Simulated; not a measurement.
## SnPt under changes of volume

One of the cells (19.814 Å³/atom); the others are scaled copies at fixed shape and fractional positions:

```
Pt Sn
1.0
     4.10140    0.00000    0.00000
    -2.05070    3.55192    0.00000
     0.00000    0.00000    5.44050
Pt Sn
2 2
Direct
  0.00000 0.00000 0.50000
  0.00000 0.00000 0.00000
  0.66667 0.33333 0.75000
  0.33333 0.66667 0.25000
```

* Program: an electronic-structure code
* Functional: PBEsol
* Potentials or basis: all-electron LAPW, scalar-relativistic
* Cutoff: 283 eV (chosen from the basis error)
* Basis error allowed: 0.001 eV/atom
* k mesh: 8 × 8 × 5
* Occupations: fermi-dirac, width 0.05 eV
* Spin: no spin polarisation

```tsv
volume (Å³/atom)	energy over the lowest point (meV/atom)	pressure (GPa)
18.625	51.21	13.0
19.022	24.56	8.7
19.418	7.90	4.9
19.814	?	?
20.210	0.00	-1.4
20.607	6.81	-4.0
21.003	19.72	-6.3
```

Problem. What does the run at 19.814 Å³/atom give?

Solution. Energy over the lowest point 0.05 meV/atom; pressure 1.6 GPa.

Worked out: A Birch-Murnaghan fit of order 3 (a polynomial in V^(-2/3)) to the other rows has its minimum at 20.01 Å³/atom with B0 = V·E''(V) = 149 GPa and B' = 5.2 at fixed shape and positions, which overstates the stiffness. It gives 0.06 meV/atom at 19.814 Å³/atom, against the run's 0.05, and -dE/dV = 1.5 GPa, against 1.6.

Energies are extrapolated to zero smearing.

Cost: 7 timed runs behind this (PBEsol single point; inputs of 4 atoms) took 20 to 24 s of wall time each (median 22 s), on 2 threads of AMD EPYC 7R13 (Zen 3). Launch command: `dft run input.yaml --threads 2 --pin off --max-ram 8192MiB --backend cpu --events-out ev --progress --plain --runs-dir out`. The hosts were shared with other jobs. The program was a development build.
